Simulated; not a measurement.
**NbRu under changes of volume**

One of the cells (15.210 Å³/atom); the others are scaled copies at fixed shape and fractional positions:

```
CELL_PARAMETERS angstrom
3.00000 0.00000 0.00000
0.00000 3.00000 0.00000
0.00000 0.00000 3.38000
ATOMIC_POSITIONS crystal
Ru 0.50000 0.50000 0.50000
Nb 0.00000 0.00000 0.00000
```

* Program: an electronic-structure code
* Functional: PBE0
* Potentials or basis: built-in PAW
* Cutoff: 420 eV (not typed: the program's choice for these potentials)
* k mesh: 4 × 4 × 4
* Occupations: fermi-dirac, width 0.05 eV
* Spin: no spin polarisation

```csv
volume (Å³/atom),energy over the lowest point (meV/atom),pressure (GPa)
14.297,86.63,25.3
14.602,45.93,17.7
14.906,18.83,11.0
15.210,3.91,4.9
15.514,0.00,-0.6
15.818,6.05,-5.5
16.123,?,?
```

Problem. What does the run at 16.123 Å³/atom give?

Solution. Energy over the lowest point 3.97 meV/atom; pressure -9.6 GPa.

The energies don't lie on one smooth curve, so no fit is given. The run at 16.123 Å³/atom lies farthest off, from a change of basis, grid or state.

Energies are extrapolated to zero smearing.

Caveats: all runs use coarse meshes; the PAW data sets come from PBE, with cores solved anew for the run's functional, which leaves a small shift of forces and pressure; the thresholds are loose for stress.

Cost: 7 timed runs behind this (PBE0 single point; inputs of 2 atoms) took 12 to 20 s of wall time each (median 14 s), on 2 threads of Intel Xeon at 2.7 GHz. Launch command: `dft run input.yaml --threads 2 --pin off --max-ram 5632MiB --backend cpu --events-out ev --progress --plain --runs-dir out`. The hosts were shared with other jobs. The program was a development build.
